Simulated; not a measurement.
Crystal: Ni3Pt.

```
Pt Ni
1.0
     3.62457    0.00000    0.00000
     0.00000    3.62457    0.00000
     0.00000    0.00000    3.62457
Pt Ni
1 3
Direct
  0.00000 0.00000 0.00000
  0.50000 0.50000 0.00000
  0.00000 0.50000 0.50000
  0.50000 0.00000 0.50000
```

The cell comes from a database or a generator and needn't be the stable form of this composition.

Alike in all runs: program unnamed; functional PBEsol; potentials or basis built-in PAW; cutoff 420 eV (not typed: the program's choice for these potentials); k mesh 7 × 7 × 7; occupations fermi-dirac, width 0.05 eV.

The same cell was started in several ways:

```csv
start,free energy over the lowest (meV/atom),net moment (μB),site or absolute moments (μB),gap
"collinear spin, random start of up to 0.89 μB",0.0,-2.08,Pt -0.29; Ni -0.63,none (metal or under the smearing width)
no spin polarisation,21.4,-,-,none (metal or under the smearing width)
"collinear spin, antiferromagnetic start of up to 1 μB",0.0,2.08,Pt +0.29; Ni +0.63,none (metal or under the smearing width)
"collinear spin, ferromagnetic start of up to 2.5 μB",0.0,2.08,Pt +0.29; Ni +0.63,none (metal or under the smearing width)
"collinear spin, ferromagnetic start of up to 1 μB",0.0,2.08,Pt +0.29; Ni +0.63,none (metal or under the smearing width)
"collinear spin, ferrimagnetic start of up to 1 μB",0.0,2.08,Pt +0.29; Ni +0.63,none (metal or under the smearing width)
```

Allowing spin polarisation gains 21 meV/atom. A still lower state may exist.

Caveats: the starting moments weren't kept (some runs).

Timing: 6 timed runs behind this (PBEsol single point; inputs of 4 atoms) needed 3.5 to 40 s of wall time each (median 19 s), on 2 threads of Intel Xeon at 2.5 GHz (Skylake/Cascade Lake). Launch command: `dft run input.yaml --threads 2 --pin off --max-ram 5632MiB --backend cpu --events-out ev --progress --plain --runs-dir out`. The hosts were shared, so the times are rough. The program was a development build.
